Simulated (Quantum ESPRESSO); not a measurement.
The system is SiO2.

```
Si O
1.0
     3.97557    2.29530    2.61654
    -3.97557    2.29530    2.61654
     0.00000   -4.59060    2.61654
Si O
3 6
Direct
  0.28433 0.50000 0.71567
  0.50000 0.71567 0.28433
  0.71567 0.28433 0.50000
  0.33352 0.66648 0.00000
  0.66648 0.00000 0.33352
  0.00000 0.33352 0.66648
  0.69051 0.50000 0.30949
  0.50000 0.30949 0.69051
  0.30949 0.69051 0.50000
```

The cell comes from a database or a generator and needn't be the stable form of this composition.

Base run:

| Quantity | Value |
| --- | --- |
| Program | Quantum ESPRESSO 7.5 |
| Functional | LDA |
| Potentials or basis | GBRV 1.5 LDA |
| Cutoff | 612 eV |
| Density cutoff | 4898 eV |
| k mesh | 5 × 5 × 5 |
| Occupations | fermi-dirac, width 0.05 eV |
| Spin | no spin polarisation |

Its results: band gap on the k mesh 5.56 eV, indirect (least direct gap 5.58 eV); pressure -1.2 GPa; largest force 0.154 eV/Å.

**Question.** The run is repeated on the same cell with these changes: functional from LDA to PBE; potentials or basis from GBRV 1.5 LDA to GBRV 1.5 PBE. What comes out?

**Answer.** Band gap on the k mesh 5.72 eV, indirect (least direct gap 5.74 eV); pressure 4.2 GPa; largest force 0.437 eV/Å.

Caveats: some levels on the path didn't converge.

Wall time of the runs with 9 atoms in the input: PBE band structure, 3.1 min; LDA band structure, 3.4 min. They ran on 2 MPI ranks of Arm Neoverse V1. The times give a sense of scale, and aren't a controlled comparison. The hosts were shared with other jobs, which can slow a run.
